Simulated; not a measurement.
# AlP: single points about a listed cell, part 2 of 2

A set of self-consistent runs on AlP under moves of single atoms, swapped elements, distortions that keep the symmetry, to map its energy surface near the listed cell.

DFT PBEsol, scalar-relativistic, plane waves, PAW. Earlier steps stand in the parts before.

**6. One element swapped, cell strained: P → As**

Contents of input.yaml:

```yaml
crystal:
  lattice:
    - [3.8325643528, 0.0, 0.0]
    - [-1.9162821765, 3.3190980912, 0.0]
    - [0.0, 0.0, 6.2906942493]
  atoms:
    - { symbol: Al, position: [0.33333333, 0.66666667, 6.9e-05] }
    - { symbol: Al, position: [0.66666667, 0.33333333, 0.500069] }
    - { symbol: As, position: [0.33333333, 0.66666667, 0.374931] }
    - { symbol: As, position: [0.66666667, 0.33333333, 0.874931] }
basis:
  ecutwfc: 420
kpoints:
  mp_grid: { grid: [9, 9, 4] }
hamiltonian:
  xc: pbesol
scf:
  occupations: { method: gaussian, width: 0.02 }
output:
  forces: true
  stress: true
  eigenvalues: true
```

Launch:

```console
dft run input.yaml --threads 1 --pin off --max-ram 1331MiB --backend cpu --events-out ev --progress --plain --runs-dir out
```

Output, shortened:

```text
Warning: RAYON_NUM_THREADS=1 ignored (pool sized by the plan → 1); use --threads N
[...]
Pseudopotentials: kind: paw
Pseudopotential: Al, paw, valence charge 3, recommended cutoff 420 eV (normal), Al.paw
Pseudopotential: As, paw, valence charge 15, recommended cutoff 420 eV (normal), As.paw
Functional definition: PBEsol
[...]
Crystal: 4 atoms, lattice volume = 80.022 Å³
Basis set: ecut = 420 eV, 1545 PW (Γ), exchange–correlation on 54×54×90 points (8 copies of the dense FFT grid, shifted against one another)
Bands: 22, of which v1, the nominal top of the filled ones, is band 18 counted from 1 (17 counted from 0)
Symmetry: 12 space group operations
Space group: P63mc (ITA 186), of the structure as read, at distance tolerance 4.3e-5 Å
k-points: 36 of 324 (time reversal used)
[...]
SCF iter   1: F=—  HF=-10676.473842 eV  |F-HF|=—  |Δ(HF+E_count)|=         —  Δρ=2.23e-3  dr2=5.93e-3  ethr=1.77e-3  ⟨swp⟩=6.2  Hψ=3955  notcnv=0
[...]
SCF iter   6: F=-10676.471368 eV  HF=-10676.471368 eV  |F-HF|=3.14e-8  |Δ(HF+E_count)|=   2.26e-7  Δρ=5.52e-6  dr2=2.58e-8  ethr=2.78e-10  ⟨swp⟩=5.4  Hψ=3590  notcnv=0
[...]
SCF converged after 6 iterations
Free energy (F): -10676.471368 eV
[...]
E sigma→0 (E₀):  -10676.471368 eV
Fermi energy:    8.641548 eV
[...]
--- Forces (eV/Å), atoms counted from 1 ---
  atom   1  Al    -0.00000000     0.00000000     0.03634472
  atom   2  Al     0.00000000    -0.00000000     0.03634472
  atom   3  As     0.00000000     0.00000000    -0.03633798
  atom   4  As     0.00000000    -0.00000000    -0.03633798
[...]
--- Stress (GPa, compression-positive) ---
       12.557512      -0.000000      -0.000000
        0.000000      12.557512       0.000000
       -0.000000       0.000000      12.729786
  P = ⅓ Tr σ = 12.6149 GPa (126.149 kbar)
--- Band table (eV; the first three rows and the last of 36) ---
[... band rows left out ...]
[...]
```

Run time: 2.6 s. Hardware: 1 thread of an x86-64 CPU, shared host; peak memory 0.35 GiB.

**7. A distortion that keeps the symmetry**

What differs from the listed cell: strain xx, yy, zz, yz, xz, xy = -2.2, -2.2, +6.8, +0.0, +0.0, +0.0 %; atoms moved by 0.25 Å root mean square, at most 0.25 Å.

Contents of input.yaml:

```yaml
crystal:
  lattice:
    - [3.777481662, 0.0, 0.0]
    - [-1.8887408311, 3.2713950817, 0.0]
    - [0.0, 0.0, 6.771012509]
  atoms:
    - { symbol: Al, position: [0.33333333, 0.66666667, 0.0394922029] }
    - { symbol: Al, position: [0.66666667, 0.33333333, 0.5394922029] }
    - { symbol: P, position: [0.33333333, 0.66666667, 0.3355077971] }
    - { symbol: P, position: [0.66666667, 0.33333333, 0.8355077971] }
basis:
  ecutwfc: 420
kpoints:
  mp_grid: { grid: [9, 9, 4] }
hamiltonian:
  xc: pbesol
scf:
  occupations: { method: gaussian, width: 0.02 }
output:
  forces: true
  stress: true
  eigenvalues: true
```

Launch:

```console
dft run input.yaml --threads 1 --pin off --max-ram 1331MiB --backend cpu --events-out ev --progress --plain --runs-dir out
```

Output, shortened:

```text
Warning: RAYON_NUM_THREADS=1 ignored (pool sized by the plan → 1); use --threads N
[...]
Pseudopotentials: kind: paw
Pseudopotential: Al, paw, valence charge 3, recommended cutoff 420 eV (normal), Al.paw
Pseudopotential: P, paw, valence charge 5, recommended cutoff 420 eV (normal), P.paw
Functional definition: PBEsol
[...]
Crystal: 4 atoms, lattice volume = 83.674 Å³
Basis set: ecut = 420 eV, 1619 PW (Γ), exchange–correlation on 54×54×96 points (8 copies of the dense FFT grid, shifted against one another)
Bands: 12, of which v1, the nominal top of the filled ones, is band 8 counted from 1 (7 counted from 0)
Symmetry: 12 space group operations
Space group: P63mc (ITA 186), of the structure as read, at distance tolerance 4.4e-5 Å
k-points: 36 of 324 (time reversal used)
[...]
SCF iter   1: F=—  HF=-2528.561860 eV  |F-HF|=—  |Δ(HF+E_count)|=         —  Δρ=3.19e-3  dr2=1.29e-2  ethr=1.77e-3  ⟨swp⟩=7.9  Hψ=3661  notcnv=0
[...]
SCF iter   6: F=-2528.558493 eV  HF=-2528.558493 eV  |F-HF|=8.46e-11  |Δ(HF+E_count)|=   3.11e-8  Δρ=2.06e-6  dr2=2.65e-9  ethr=4.91e-10  ⟨swp⟩=4.1  Hψ=2438  notcnv=0
[...]
SCF converged after 6 iterations
Free energy (F): -2528.558493 eV
[...]
E sigma→0 (E₀):  -2528.558475 eV
Entropy (-TS):   -0.000035 eV (-0.009 meV/atom)
Fermi energy:    5.604839 eV
[...]
--- Forces (eV/Å), atoms counted from 1 ---
  atom   1  Al    -0.00000000     0.00000000    -7.20032738
  atom   2  Al    -0.00000000     0.00000000    -7.20032738
  atom   3  P      0.00000000     0.00000000     7.20029543
  atom   4  P      0.00000000    -0.00000000     7.20029543
[...]
--- Stress (GPa, compression-positive) ---
       -3.501131      -0.000000       0.000000
        0.000000      -3.501131      -0.000000
        0.000000      -0.000000      19.991872
  P = ⅓ Tr σ = 4.3299 GPa (43.299 kbar)
--- Band table (eV; the first three rows and the last of 36) ---
  k-point 0: bands = ["-6.6858", "-5.0960", "-1.8539", "2.9488", "4.7634", "4.7634", "5.6285", "5.6285", "6.8884", "8.3953", "9.4717", "9.4717"]
[...]
```

Wall time 2 s (1 thread of an x86-64 CPU, shared host); peak memory 0.37 GiB.

**8. Substitution of an element, cell strained: P → N, first probe**

The change: N takes all sites of P, and lengths are scaled by 0.905 as a first guess of the size; strain xx, yy, zz, yz, xz, xy = -2.7, -2.7, -2.7, +0.0, +0.0, +0.0 %.

Contents of input.yaml:

```yaml
crystal:
  lattice:
    - [3.4032817997, 0.0, 0.0]
    - [-1.7016408999, 2.9473284948, 0.0]
    - [0.0, 0.0, 5.5860784778]
  atoms:
    - { symbol: Al, position: [0.33333333, 0.66666667, 6.9e-05] }
    - { symbol: Al, position: [0.66666667, 0.33333333, 0.500069] }
    - { symbol: "N", position: [0.33333333, 0.66666667, 0.374931] }
    - { symbol: "N", position: [0.66666667, 0.33333333, 0.874931] }
basis:
  ecutwfc: 420
kpoints:
  mp_grid: { grid: [6, 6, 4] }
hamiltonian:
  xc: pbesol
scf:
  occupations: { method: gaussian, width: 0.1 }
output:
  forces: true
  stress: true
  eigenvalues: true
```

Launch:

```console
dft run input.yaml --threads 1 --pin off --max-ram 1331MiB --backend cpu --events-out ev --progress --plain --runs-dir out
```

Output, shortened:

```text
Warning: RAYON_NUM_THREADS=1 ignored (pool sized by the plan → 1); use --threads N
[...]
Pseudopotentials: kind: paw
Pseudopotential: Al, paw, valence charge 3, recommended cutoff 420 eV (normal), Al.paw
Pseudopotential: N, paw, valence charge 5, recommended cutoff 420 eV (normal), N.paw
Functional definition: PBEsol
[...]
Crystal: 4 atoms, lattice volume = 56.032 Å³
Basis set: ecut = 420 eV, 1099 PW (Γ), exchange–correlation on 48×48×80 points (8 copies of the dense FFT grid, shifted against one another)
Bands: 12, of which v1, the nominal top of the filled ones, is band 8 counted from 1 (7 counted from 0)
Symmetry: 12 space group operations
Space group: P63mc (ITA 186), of the structure as read, at distance tolerance 3.8e-5 Å
k-points: 21 of 144 (time reversal used)
[...]
SCF iter   1: F=—  HF=-1810.075097 eV  |F-HF|=—  |Δ(HF+E_count)|=         —  Δρ=1.09e-2  dr2=7.59e-2  ethr=1.77e-3  ⟨swp⟩=5.5  Hψ=1606  notcnv=0
[...]
SCF iter   6: F=-1810.055815 eV  HF=-1810.055815 eV  |F-HF|=8.75e-11  |Δ(HF+E_count)|=  9.45e-10  Δρ=6.23e-7  dr2=1.57e-10  ethr=1.49e-11  ⟨swp⟩=1.6  Hψ=755  notcnv=0
[...]
SCF converged after 6 iterations
Free energy (F): -1810.055815 eV
[...]
E sigma→0 (E₀):  -1810.055815 eV
Fermi energy:    5.122305 eV
[...]
--- Forces (eV/Å), atoms counted from 1 ---
  atom   1  Al     0.00000000     0.00000000    -0.16060328
  atom   2  Al    -0.00000000     0.00000000    -0.16060328
  atom   3  N      0.00000000     0.00000000     0.16059916
  atom   4  N     -0.00000000     0.00000000     0.16059916
[...]
--- Stress (GPa, compression-positive) ---
      -31.874549      -0.000000      -0.000000
       -0.000000     -31.874549      -0.000000
       -0.000000      -0.000000     -34.459738
  P = ⅓ Tr σ = -32.7363 GPa (-327.363 kbar)
--- Band table (eV; the first three rows and the last of 21) ---
  k-point 0: bands = ["-9.3032", "-7.9848", "-0.6858", "3.6726", "3.6726", "4.1332", "4.1893", "4.1893", "6.0516", "8.7301", "12.4491", "13.4909"]
[...]
```

Wall time 0.77 s (1 thread of an x86-64 CPU, shared host); peak memory 0.32 GiB.

**9. Substitution of an element, cell strained: P → N**

input.yaml, as its differences from that of step 8:

```diff
@@ -13,3 +13,3 @@
 kpoints:
-  mp_grid: { grid: [6, 6, 4] }
+  mp_grid: { grid: [9, 9, 6] }
 hamiltonian:
@@ -17,3 +17,3 @@
 scf:
-  occupations: { method: gaussian, width: 0.1 }
+  occupations: { method: gaussian, width: 0.02 }
 output:
```

Launch:

```console
dft run input.yaml --threads 1 --pin off --max-ram 1331MiB --backend cpu --events-out ev --progress --plain --runs-dir out
```

Output, shortened:

```text
Warning: RAYON_NUM_THREADS=1 ignored (pool sized by the plan → 1); use --threads N
[...]
Pseudopotentials: kind: paw
Pseudopotential: Al, paw, valence charge 3, recommended cutoff 420 eV (normal), Al.paw
Pseudopotential: N, paw, valence charge 5, recommended cutoff 420 eV (normal), N.paw
Functional definition: PBEsol
[...]
Crystal: 4 atoms, lattice volume = 56.032 Å³
Basis set: ecut = 420 eV, 1099 PW (Γ), exchange–correlation on 48×48×80 points (8 copies of the dense FFT grid, shifted against one another)
Bands: 12, of which v1, the nominal top of the filled ones, is band 8 counted from 1 (7 counted from 0)
Symmetry: 12 space group operations
Space group: P63mc (ITA 186), of the structure as read, at distance tolerance 3.8e-5 Å
k-points: 48 of 486 (time reversal used)
[...]
SCF iter   1: F=—  HF=-1810.078044 eV  |F-HF|=—  |Δ(HF+E_count)|=         —  Δρ=1.09e-2  dr2=7.73e-2  ethr=1.77e-3  ⟨swp⟩=6.3  Hψ=3841  notcnv=0
[...]
SCF iter   6: F=-1810.058500 eV  HF=-1810.058500 eV  |F-HF|=5.55e-11  |Δ(HF+E_count)|=   1.12e-9  Δρ=4.98e-7  dr2=1.08e-10  ethr=1.14e-11  ⟨swp⟩=1.6  Hψ=1727  notcnv=0
[...]
SCF converged after 6 iterations
Free energy (F): -1810.058500 eV
[...]
E sigma→0 (E₀):  -1810.058500 eV
Fermi energy:    5.119193 eV
[...]
--- Forces (eV/Å), atoms counted from 1 ---
  atom   1  Al     0.00000000     0.00000000    -0.15966199
  atom   2  Al    -0.00000000    -0.00000000    -0.15966199
  atom   3  N      0.00000000     0.00000000     0.15965798
  atom   4  N     -0.00000000     0.00000000     0.15965798
[...]
--- Stress (GPa, compression-positive) ---
      -31.867573      -0.000000      -0.000000
       -0.000000     -31.867573      -0.000000
       -0.000000      -0.000000     -34.418969
  P = ⅓ Tr σ = -32.7180 GPa (-327.180 kbar)
--- Band table (eV; the first three rows and the last of 48) ---
  k-point 0: bands = ["-9.3046", "-7.9865", "-0.6866", "3.6710", "3.6710", "4.1317", "4.1875", "4.1875", "6.0507", "8.7296", "12.4479", "13.4907"]
[...]
```

Run time: 1.5 s. Hardware: 1 thread of an x86-64 CPU, shared host; peak memory 0.35 GiB.

**10. Results**

This closing draws on all 2 parts.

| step | case | energy (meV/atom) | pressure (GPa) | largest force (eV/Å) | gap on the mesh (eV) |
| --- | --- | --- | --- | --- | --- |
| 2 | one atom moved | +0.0 | -0.1 | 0.46 | 1.82 |
| 4 | one element swapped: P → As | n/a | 1.3 | 0.01 | 1.69 |
| 6 | one element swapped, cell strained: P → As | n/a | 12.6 | 0.04 | 1.60 |
| 7 | a distortion that keeps the symmetry | +722.5 | 4.3 | 7.20 | 0.00 |
| 9 | substitution of an element, cell strained: P → N | n/a | -32.7 | 0.16 | 1.86 |

Energies are counted from step 2, with the smearing taken to zero. Other atoms or functionals have another zero of energy (n/a). A gap of 0.00 means none on the mesh at this level.

Among the distorted cells of the listed formula and level the largest force, 7.20 eV/Å, comes in step 7, shared by 4 atoms. Among the distorted cells of the listed formula and level the gap runs from none (metal) to 1.82 eV.

The gaps are Kohn-Sham values of a semilocal functional, not quasiparticle or optical gaps. Such gaps usually fall short of the measured ones.
